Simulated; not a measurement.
## Stress against strain in InSb

```yaml
crystal:
  lattice:
    - [0.00000, 3.23910, 3.23910]
    - [3.23910, 0.00000, 3.23910]
    - [3.23910, 3.23910, 0.00000]
  atoms:
    - { symbol: In, position: [0.00000, 0.00000, 0.00000] }
    - { symbol: Sb, position: [0.75000, 0.75000, 0.75000] }
```

Atoms are numbered in the order listed.

The cell is COD entry 9008853, as deposited and not checked against the literature; nothing was relaxed.

No spin–orbit coupling, which matters for the heavy atoms here.

All numbers below come from DFT, PBE, all-electron LAPW, scalar-relativistic.

Sampling and basis: a Γ-centred 10×10×10 k mesh, Fermi–Dirac smearing of 0.03 eV, basis error target 0.25 meV/atom, no spin polarisation.

The strain is applied along the Cartesian axes of the cell as listed (the other components stay zero). Fractional coordinates are held (clamped ions).

σ is the change of stress from the unstrained cell, whose pressure is 3.15 GPa (positive in compression); in σ tension is positive, so slopes are stress–strain coefficients at that pressure. In a metal the k mesh adds noise.

Only quantities that a quadratic follows smoothly over the whole series are listed; rougher ones are left out.

| εxx = εyy | σzz (GPa) | σxx (GPa) |
| --- | --- | --- |
| -0.0300 | -3.02 | -3.82 |
| -0.0200 | -1.91 | -2.43 |
| 0.0000 | 0.00 | 0.00 |
| 0.0100 | 0.82 | 1.06 |
| 0.0200 | 1.54 | 2.03 |
| 0.0300 | 2.19 | 2.92 |

(1) Fit the series and read off the stiffness at zero strain.

(2) One run, at εxx = εyy = -0.0100, is withheld. Predict its row.

## Answers

(1) Least-squares fits y = p0 + p1 x + p2 x² to the rows give σzz (GPa): p1 = 86.7, p2 = -460; σxx (GPa): p1 = 112, p2 = -490. So 2 C12 = 87 GPa and C11 + C12 = 112 GPa.

(2) The fits give -0.91, -1.17; the run gave -0.91, -1.16.

Cost: 7 timed runs behind this (inputs of 2 atoms) took 33 to 98 s of wall time each (median 39 s), on one thread of various Arm Neoverse and Intel Xeon processors. Launch command of the longest: `dft run input.yaml --threads 1 --pin off --max-ram 3072MiB --backend cpu --events-out ev --progress --plain --runs-dir out`. The hosts were shared, and the program was a development build.
